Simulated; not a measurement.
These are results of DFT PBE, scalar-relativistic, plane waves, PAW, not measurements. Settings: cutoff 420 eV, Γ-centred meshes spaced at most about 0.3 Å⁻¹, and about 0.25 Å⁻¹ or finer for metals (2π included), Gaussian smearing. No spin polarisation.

All energies are static (0 K, no zero-point motion).

Two forms of MgAu were relaxed alike.

A.

```yaml
crystal:
  lattice:
    - [4.66125, 0.00000, 0.00000]
    - [-2.33062, 4.03676, 0.00000]
    - [0.00000, 0.00000, 5.43591]
  atoms:
    - { symbol: Mg, position: [0.33333, 0.66667, 0.75000] }
    - { symbol: Mg, position: [0.66667, 0.33333, 0.25000] }
    - { symbol: Au, position: [0.33333, 0.66667, 0.25000] }
    - { symbol: Au, position: [0.66667, 0.33333, 0.75000] }
```

B.

```yaml
crystal:
  lattice:
    - [0.00000, 2.76016, 2.76016]
    - [2.76016, 0.00000, 2.76016]
    - [2.76016, 2.76016, 0.00000]
  atoms:
    - { symbol: Mg, position: [0.00000, 0.00000, 0.00000] }
    - { symbol: Au, position: [0.50000, 0.50000, 0.50000] }
```

Problem. Which is lower in energy, and by how much?

Solution. B is lower, by 150 meV/atom. A has space group P6_3/mmc (No. 194), 25.6 Å³/atom and no gap on its mesh; B has the rock salt type, space group Fm-3m (No. 225), 21.0 Å³/atom and no gap. Counting all near atoms (those within 1.25 times the shortest distance at each site), A has Mg 5, Au 5 and B has Mg 6, Au 6. The denser one is the lower, and pressure would at first widen the difference. In A, around Mg lie 5 Au at 2.69–2.72 Å; Au has 5 Mg at 2.69–2.72 Å. In B, Mg has 6 Au at 2.76 Å; Au has 6 Mg at 2.76 Å. Both come from invented guesses. The lowest form computed isn't among them: it has the caesium chloride type, space group Pm-3m (No. 221), 18.1 Å³/atom, is reached from a cell as deposited in COD and lies 240 meV/atom below the best shown.

These runs have no spin–orbit coupling, which can matter for Au. Cells relaxed within their symmetry can be saddle points. Some structure types and database cells were kept out of the candidates from the start, so a known form may be missing.
